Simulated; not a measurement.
Method: DFT PBE, scalar-relativistic, plane waves, PAW. Settings: cutoff 420 eV, Γ-centred meshes spaced at most about 0.3 Å⁻¹, and about 0.25 Å⁻¹ or finer for metals (2π included), Gaussian smearing. No spin polarisation.

Each guess is relaxed in cell and atoms at zero pressure, on a coarse mesh first where it starts far from rest and then on a converged one. The steps can't lower the symmetry of the start, but it can rise. Energies are static (0 K, no zero-point motion).

Two unrelaxed guesses for WCl4:

A.

```yaml
crystal:
  lattice:
    - [4.11600, 0.00000, 0.00000]
    - [-2.05800, 3.56456, 0.00000]
    - [0.00000, 0.00000, 9.09718]
  atoms:
    - { symbol: W, position: [0.00000, 0.00000, 0.35989] }
    - { symbol: Cl, position: [0.49434, 0.00000, 0.34314] }
    - { symbol: Cl, position: [0.00000, 0.49434, 0.34314] }
    - { symbol: Cl, position: [0.50566, 0.50566, 0.34314] }
    - { symbol: Cl, position: [0.00000, 0.00000, 0.62022] }
```

B.

```yaml
crystal:
  lattice:
    - [5.39319, 0.00000, 0.00000]
    - [0.00000, 5.39319, 0.00000]
    - [0.00000, 0.00000, 5.39319]
  atoms:
    - { symbol: W, position: [0.50000, 0.50000, 0.50000] }
    - { symbol: Cl, position: [0.00000, 0.50000, 0.50000] }
    - { symbol: Cl, position: [0.50000, 0.00000, 0.50000] }
    - { symbol: Cl, position: [0.50000, 0.50000, 0.00000] }
    - { symbol: Cl, position: [0.00000, 0.00000, 0.00000] }
```

**Question.** Do they relax into the same structure? If not, which is lower?

**Answer.** No. A ends lower, by 0.40 eV/atom. A: P31m at 26.7 Å³/atom → P31m at 54.7 Å³/atom; B: Pm-3m at 31.4 Å³/atom → Pm-3m at 21.1 Å³/atom. Counting Cl atoms around W (those within 1.25 times the shortest such distance or 1.15 times the sum of covalent radii), the end of A has W 4 and the end of B has W 6. End of A. Conventional cell: a = 6.885 Å, c = 6.658 Å. W is surrounded by 4 Cl at 2.24 Å; Cl on a site of symmetry m has 1 W at 2.24 Å; Cl on a site of symmetry 3m has 1 W at 2.24 Å. End of B. Conventional cell: a = 4.727 Å. W is surrounded by 6 Cl at 2.36 Å; around Cl on a site of symmetry 4/mmm lie 2 W at 2.36 Å and 12 Cl at 3.34 Å; Cl on a site of symmetry m-3m has 12 Cl at 3.34 Å (long contacts).

Cells without such a test can be saddle points. Shaken at random and relaxed again, the end of A came back. Neither end is the lowest form computed: that has space group C2/m (No. 12), is reached from a Materials Project cell and lies 0.30 eV/atom below the better end. Weakly bound directions are ill-defined at this level, which has no dispersion term (P31m), and this can change margins and order among such cells. These runs have no spin–orbit coupling, which can matter for W.

Some types were kept out of the candidates beforehand, so the set may lack a known form.
